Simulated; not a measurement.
# Equilibrium volume of LaZn by functional

Space group Pm-3m (No. 221). a = 3.750 Å, b = 3.750 Å, c = 3.750 Å, α = 90.00°, β = 90.00°, γ = 90.00°
```csv
atom,site,symmetry,x,y,z
La,1b,m-3m,0.5000,0.5000,0.5000
Zn,1a,m-3m,0.0000,0.0000,0.0000
```

The runs use the primitive cell with vectors (3.750, 0.000, 0.000), (0.000, 3.750, 0.000), (0.000, 0.000, 3.750) Å, to which the k mesh refers.

The cell is COD entry 9008827, as deposited and not checked against the literature; nothing was relaxed.

No spin–orbit coupling, which matters for the heavy atoms here.

All-electron LAPW, scalar-relativistic.

Settings: a Γ-centred 9×9×9 k mesh, Fermi–Dirac smearing of 0.05 eV, basis error target 1 meV/atom, no spin polarisation.

With PBE, a Birch–Murnaghan fit over five volumes gives V0 = 26.74 Å³/atom, B0 = 46.6 GPa and B0′ = 3.91. At the listed cell (26.37 Å³/atom) the functionals give these pressures:

| functional | P (GPa) |
| --- | --- |
| PBE | 0.66 |
| LDA | -4.02 |
| PBEsol | -2.19 |
| r²SCAN | 0.31 |

(1) Taking the stiffness at this cell, B = B0 + B0′P = 49.2 GPa, to hold for all functionals, estimate each one's zero-pressure volume for this shape.

Results:

(1) Murnaghan's form from the cell, V0 = V (1 − B0′P/B)^(−1/B0′), gives LDA 24.56, PBEsol 25.31, r²SCAN 26.54 Å³/atom, against 26.74 for PBE; in length, LDA -2.8 %, PBEsol -1.8 %, r²SCAN -0.2 % from PBE. Each functional's own stiffness differs, by 20 to 30 % at times, and the shifts of volume are uncertain by as much.

Cost: 8 timed runs behind this (inputs of 2 atoms) took 10 to 27 s of wall time each (median 12 s), on one thread of Intel Xeon Platinum 8259CL (Skylake/Cascade Lake), where recorded. Launch command of the longest: `dft run input.yaml --threads 1 --pin off --max-ram 2048MiB --backend cpu --events-out ev --progress --plain --runs-dir out`. Some hosts were shared with other jobs. The program was a development build.
